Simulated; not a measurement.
Input, command and steps of a relaxation.

```yaml
crystal:
  lattice:
    - [0.0, 2.284511976, 2.284511976]
    - [2.284511976, 0.0, 2.284511976]
    - [2.284511976, 2.284511976, 0.0]
  atoms:
    - { symbol: Be, position: [0.25, 0.25, 0.25] }
    - { symbol: Be, position: [0.75, 0.75, 0.75] }
    - { symbol: B, position: [0.0, 0.0, 0.0] }
basis:
  ecutwfc: 420
kpoints:
  mp_grid: { grid: [16, 16, 16] }
hamiltonian:
  xc: lda
scf:
  occupations: { method: gaussian, width: 0.1 }
output:
  forces: true
  stress: true
  eigenvalues: true
relax:
  adjacent_minimum: "off"
  f_tol: 0.005
  max_steps: 50
  cell: { stress_tol: 0.05 }
```

```bash
dft run input.yaml --threads 1 --pin off --max-ram 2560MiB --backend cpu --events-out ev --progress --plain --runs-dir out
```

Level of theory: DFT LDA, scalar-relativistic, plane waves, PAW.

Of 5 frames 5 are shown, positions in Å and forces in eV/Å; the SCF threshold varies from step to step. Steps run on the plane waves of an earlier cell, with a Pulay correction in the pressure. The basis is chosen afresh for the last frame, the zero of the energies, and at times for earlier ones too; energy and pressure step there, also at an unchanged geometry.

```xyz
3
Lattice="0.0000 2.2845 2.2845 2.2845 0.0000 2.2845 2.2845 2.2845 0.0000" Properties=species:S:1:pos:R:3:forces:R:3 pbc="T T T" step=1 free_energy_over_end_meV_per_atom=6.25 pressure_GPa=-6.02
Be    1.1423    1.1423    1.1423    0.0000    0.0000    0.0000
Be    3.4268    3.4268    3.4268    0.0000    0.0000    0.0000
B     0.0000    0.0000    0.0000    0.0000    0.0000    0.0000
3
Lattice="0.0000 2.2681 2.2681 2.2681 0.0000 2.2681 2.2681 2.2681 0.0000" Properties=species:S:1:pos:R:3:forces:R:3 pbc="T T T" step=2 free_energy_over_end_meV_per_atom=1.34 pressure_GPa=-2.97
Be    1.1340    1.1340    1.1340    0.0000    0.0000    0.0000
Be    3.4021    3.4021    3.4021    0.0000    0.0000    0.0000
B     0.0000    0.0000    0.0000    0.0000    0.0000    0.0000
3
Lattice="0.0000 2.2526 2.2526 2.2526 0.0000 2.2526 2.2526 2.2526 0.0000" Properties=species:S:1:pos:R:3:forces:R:3 pbc="T T T" step=3 free_energy_over_end_meV_per_atom=-0.19 pressure_GPa=0.15
Be    1.1263    1.1263    1.1263    0.0000    0.0000    0.0000
Be    3.3788    3.3788    3.3788    0.0000    0.0000    0.0000
B     0.0000    0.0000    0.0000    0.0000    0.0000    0.0000
3
Lattice="0.0000 2.2533 2.2533 2.2533 0.0000 2.2533 2.2533 2.2533 0.0000" Properties=species:S:1:pos:R:3:forces:R:3 pbc="T T T" step=4 free_energy_over_end_meV_per_atom=-0.19 pressure_GPa=0.00
Be    1.1267    1.1267    1.1267    0.0000    0.0000    0.0000
Be    3.3800    3.3800    3.3800    0.0000    0.0000    0.0000
B     0.0000    0.0000    0.0000    0.0000    0.0000    0.0000
3
Lattice="0.0000 2.2533 2.2533 2.2533 0.0000 2.2533 2.2533 2.2533 0.0000" Properties=species:S:1:pos:R:3:forces:R:3 pbc="T T T" step=5 free_energy_over_end_meV_per_atom=0.00 pressure_GPa=-0.04
Be    1.1267    1.1267    1.1267    0.0000    0.0000    0.0000
Be    3.3800    3.3800    3.3800    0.0000    0.0000    0.0000
B     0.0000    0.0000    0.0000    0.0000    0.0000    0.0000
```

Time: 10 s on 1 thread of Arm Neoverse V1, with other jobs on the host, peak memory 0.31 GiB.